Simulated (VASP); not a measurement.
CdHgSe2 under changes of volume

One of the cells (29.911 Å³/atom); the others are scaled copies at fixed shape and fractional positions:

```
Hg Cd Se
1.0
     2.19575    1.26772    7.16376
    -2.19575    1.26772    7.16376
     0.00000   -2.53543    7.16376
Hg Cd Se
1 1 2
Direct
  0.00014 0.00014 0.00014
  0.49967 0.49967 0.49967
  0.62440 0.62440 0.62440
  0.12580 0.12580 0.12580
```

The cell comes from a database or a generator and needn't be the stable form of this composition.

| Item | Value |
| --- | --- |
| Program | VASP 6.6.1 |
| Functional | PBE |
| Potentials or basis | VASP PAW PBE potentials, release 64 (Hg, Cd, Se) |
| Cutoff | 520 eV |
| k mesh | 7 × 7 × 7 |
| Occupations | fermi-dirac, width 0.05 eV |
| Spin | no spin polarisation |

```tsv
volume (Å³/atom)	energy over the lowest point (meV/atom)	pressure (GPa)	largest force (eV/Å)
27.565	42.55	5.3	0.035
28.152	25.54	4.0	0.029
28.738	13.25	2.7	0.024
29.911	0.92	0.7	0.018
30.498	0.00	-0.2	0.016
31.084	?	?	?
```

Q: What does the run at 31.084 Å³/atom give?

A: Energy over the lowest point 2.09 meV/atom; pressure -1.0 GPa; largest force 0.014 eV/Å.

Worked out: A Birch-Murnaghan fit of order 3 (a polynomial in V^(-2/3)) to the other rows has its minimum at 30.37 Å³/atom with B0 = V·E''(V) = 44 GPa and B' = 4.8 at fixed shape and positions, which overstates the stiffness. It gives 2.11 meV/atom at 31.084 Å³/atom, against the run's 2.09, and -dE/dV = -1.0 GPa, against -1.0.

Energies are extrapolated to zero smearing.

Cost: 6 timed runs behind this (PBE equation of state; inputs of 4 atoms) needed 5 to 7.9 min of wall time each (median 6.4 min), on one MPI rank of AMD EPYC 7R43 (Zen 3). Launch command: `mpirun -np 1 vasp_std > vasp.out`. The hosts were shared with other jobs, which can slow a run.
